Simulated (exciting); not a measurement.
# ZnPt (P4/mmm) in exciting: single point with LDA-PZ

Aim: the single point of ZnPt with LDA-PZ.

All numbers are computed with exciting sodium; they aren't measurements. Logs are shortened: lines on timing, memory, paths and dates and some standing lists are left out, and cuts for length are marked.

**1. The crystal as given**

Symmetry: P4/mmm, No. 123, tetragonal system. The conventional cell has a = 2.864 Å, b = 2.864 Å, c = 3.510 Å, α = 90.00°, β = 90.00°, γ = 90.00°. Pt (site symmetry 4/mmm) has 8 Zn at 2.68 Å and 4 Pt at 2.86 Å as nearest neighbours. Around Zn (site symmetry 4/mmm) lie 8 Pt at 2.68 Å and 4 Zn at 2.86 Å.

**2. Single point, LDA-PZ**

run_exciting.py

```python
import subprocess
import xml.etree.ElementTree as ET
from ase.io import read
from ase.units import Bohr

atoms = read("POSCAR")
rmt = {'Pt': 2.3, 'Zn': 2.0}  # bohr
tasks = """
<groundstate do="fromscratch" ngridk="9 9 8" rgkmax="7" gmaxvr="16" lmaxapw="10" lmaxmat="10" lmaxvr="8" xctype="LDA_PZ" stype="Gaussian" swidth="0.00036749" nempty="14" ValenceRelativity="iora*" epsengy="1e-05" epspot="1e-05" maxscl="60" tforce="true" outputlevel="low"/>
"""

root = ET.Element("input")
ET.SubElement(root, "title").text = "ZnPt"
structure = ET.SubElement(root, "structure", speciespath="./", tshift="false")
crystal = ET.SubElement(structure, "crystal", scale="1.0")
for vector in atoms.cell / Bohr:
    ET.SubElement(crystal, "basevect").text = " ".join(f"{x:.12f}" for x in vector)
symbols = atoms.get_chemical_symbols()
for element in dict.fromkeys(symbols):
    species = ET.SubElement(structure, "species", speciesfile=element + ".xml", rmt=str(rmt[element]))
    for symbol, position in zip(symbols, atoms.get_scaled_positions(wrap=False)):
        if symbol == element:
            ET.SubElement(species, "atom", coord=" ".join(f"{x:.12f}" for x in position))
root.extend(ET.fromstring("<tasks>" + tasks + "</tasks>"))
ET.indent(root)
ET.ElementTree(root).write("input.xml")
subprocess.run(["exciting_smp"], check=True)
```

POSCAR

```
ZnPt
1.0
    2.8640000000      0.0000000000      0.0000000000
    0.0000000000      2.8640000000      0.0000000000
    0.0000000000      0.0000000000      3.5100000000
Pt Zn
1 1
Direct
    0.0000000000      0.0000000000      0.0000000000
    0.5000000000      0.5000000000      0.5000000000
```

Potentials or basis: all-electron LAPW+lo, shipped species files, valence relativity iora*.

On the command line:

```console
$ OMP_NUM_THREADS=1 python run_exciting.py
```

Output:

```text
================================================================================
EXCITING SODIUM started
[... 10 lines left out ...]

 Lattice vectors (cartesian) :
      5.4121756244      0.0000000000      0.0000000000
      0.0000000000      5.4121756244      0.0000000000
      0.0000000000      0.0000000000      6.6329387017

 Reciprocal lattice vectors (cartesian) :
      1.1609352215      0.0000000000      0.0000000000
      0.0000000000      1.1609352215      0.0000000000
      0.0000000000      0.0000000000      0.9472702206

 Unit cell volume                           :     194.2896856857
 Brillouin zone volume                      :       1.2767029427

 Species :    1 (Pt)
     parameters loaded from                 :    Pt.xml
     name                                   :    platinum

     atomic positions (lattice) :
       1 :   0.00000000  0.00000000  0.00000000

 Species :    2 (Zn)
     parameters loaded from                 :    Zn.xml
     name                                   :    zinc

     atomic positions (lattice) :
       1 :   0.50000000  0.50000000  0.50000000

 Total number of atoms per unit cell        :       2

 Spin treatment                             :    spin-unpolarised

 Number of Bravais lattice symmetries       :      16
 Number of crystal symmetries               :      16

 k-point grid                               :       9    9    8
 Total number of k-points                   :      75
 k-point set is reduced with crystal symmetries

 R^MT_min * |G+k|_max (rgkmax)              :       7.00000000

 G-vector grid sizes                        :      30    30    36
 Total number of G-vectors                  :   13449

 Total nuclear charge                       :    -108.00000000
 Total electronic charge                    :     108.00000000

 Number of empty states                     :      14
 Total number of valence states             :      39

 Exchange-correlation type                  :       2
     Perdew-Zunger, Phys. Rev. B 23, 5048 (1981)

 Smearing scheme                            :    Gaussian
 Smearing width                             :       0.00036749

++++++++++++++++++++++++++++++++++++++++++++++++++++++++++++++++++++++++++++++++
+ Ending initialization                                                        +
++++++++++++++++++++++++++++++++++++++++++++++++++++++++++++++++++++++++++++++++

********************************************************************************
* Groundstate module started                                                   *
********************************************************************************
 Output level for this task is set to low

++++++++++++++++++++++++++++++++++++++++++++++++++++++++++++++++++++++++++++++++
[... 5 lines left out ...]
+ SCF iteration number :    1                                                  +
++++++++++++++++++++++++++++++++++++++++++++++++++++++++++++++++++++++++++++++++
 Total energy                               :    -20203.41231235
 _______________________________________________________________
 Fermi energy                               :         0.41379708
 DOS at Fermi energy (states/Ha/cell)       :        20.46253004
 Electron charge: Core leakage              :         0.00314577

++++++++++++++++++++++++++++++++++++++++++++++++++++++++++++++++++++++++++++++++
+ SCF iteration number :    2                                                  +
++++++++++++++++++++++++++++++++++++++++++++++++++++++++++++++++++++++++++++++++
 Total energy                               :    -20223.29293300
 _______________________________________________________________
 Fermi energy                               :         0.39056456
 DOS at Fermi energy (states/Ha/cell)       :        67.27888570
 Electron charge: Core leakage              :         0.00302883
[... 230 lines left out ...]
++++++++++++++++++++++++++++++++++++++++++++++++++++++++++++++++++++++++++++++++
+ SCF iteration number :   19                                                  +
++++++++++++++++++++++++++++++++++++++++++++++++++++++++++++++++++++++++++++++++
 Total energy                               :    -20229.91118275
 _______________________________________________________________
 Fermi energy                               :         0.36027244
 DOS at Fermi energy (states/Ha/cell)       :        67.27879252
 Electron charge: Core leakage              :         0.00298407

 RMS change in effective potential (target) :  0.878671E-08  ( 0.100000E-04)
 Absolute change in total energy   (target) :  0.658191E-05  ( 0.100000E-04)
 Charge distance                   (target) :  0.335265E-08  ( 0.100000E-04)
 Abs. change in max-nonIBS-force   (target) :   0.00000      ( 0.500000E-04)

++++++++++++++++++++++++++++++++++++++++++++++++++++++++++++++++++++++++++++++++
| Convergency criteria checked for the last 2 iterations                       +
| Convergence targets achieved. Performing final SCF iteration                 +
++++++++++++++++++++++++++++++++++++++++++++++++++++++++++++++++++++++++++++++++
 Total energy                               :    -20229.91117997
 _______________________________________________________________
 Fermi energy                               :         0.36027244
 DOS at Fermi energy (states/Ha/cell)       :        67.27905781
 Electron charge: Core leakage              :         0.00298407

++++++++++++++++++++++++++++++++++++++++++++++++++++++++++++++++++++++++++++++++
+ Self-consistent loop stopped                                                 +
++++++++++++++++++++++++++++++++++++++++++++++++++++++++++++++++++++++++++++++++
 STATE.OUT is written

--------------------------------------------------------------------------------
- Writing atomic positions and forces                                          -
--------------------------------------------------------------------------------

 Atomic positions (lattice) :
 atom     1  Pt  :     0.00000000    0.00000000    0.00000000
 atom     2  Zn  :     0.50000000    0.50000000    0.50000000

 Total atomic forces including IBS (cartesian) :
 atom     1  Pt  :     0.00000000   -0.00000000    0.00000000
 atom     2  Zn  :     0.00000000    0.00000000    0.00000000

 Atomic force components including IBS (cartesian) :
 atom     1  Pt  :     0.00000000    0.00000000    0.00000000   HF force
                 :     0.00000000    0.00000000    0.00000000   core correction
                 :    -0.00000000   -0.00000000    0.00000000   IBS correction
 atom     2  Zn  :    -0.00000000    0.00000000    0.00000000   HF force
                 :    -0.00000000    0.00000000    0.00000000   core correction
                 :     0.00000000    0.00000000    0.00000000   IBS correction

********************************************************************************
[... 7 lines left out ...]
| EXCITING SODIUM stopped                                                      =
================================================================================
```

input.xml:

```text
<input>
  <title>ZnPt</title>
  <structure speciespath="./" tshift="false">
    <crystal scale="1.0">
      <basevect>5.412175624397 0.000000000000 0.000000000000</basevect>
      <basevect>0.000000000000 5.412175624397 0.000000000000</basevect>
      <basevect>0.000000000000 0.000000000000 6.632938701688</basevect>
    </crystal>
    <species speciesfile="Pt.xml" rmt="2.3">
      <atom coord="0.000000000000 0.000000000000 0.000000000000" />
    </species>
    <species speciesfile="Zn.xml" rmt="2.0">
      <atom coord="0.500000000000 0.500000000000 0.500000000000" />
    </species>
  </structure>
  <groundstate do="fromscratch" ngridk="9 9 8" rgkmax="7" gmaxvr="16" lmaxapw="10" lmaxmat="10" lmaxvr="8" xctype="LDA_PZ" stype="Gaussian" swidth="0.00036749" nempty="14" ValenceRelativity="iora*" epsengy="1e-05" epspot="1e-05" maxscl="60" tforce="true" outputlevel="low" />
</input>
```

WARNINGS.OUT:

```text
Inversion symmetry is present. Consider using input%groundstate%solver%type = "inversionsymmetry"
```

Wall time 82 s (1 thread of AMD EPYC 7R13 (Zen 3), shared host); peak memory 0.14 GiB.

The run converged, but some of its settings lie outside the range that counts as converged (typed here: gmaxvr = 16; rgkmax = 7), so its numbers aren't taken as properties of the crystal.

Results:

```yaml
Free_energy: -550483.9270 eV
Band_gap_on_the_k_mesh: none (metal or under the smearing width)
```

Caveat: rgkmax is low for these elements, so energy differences scatter by about 1 meV per atom.
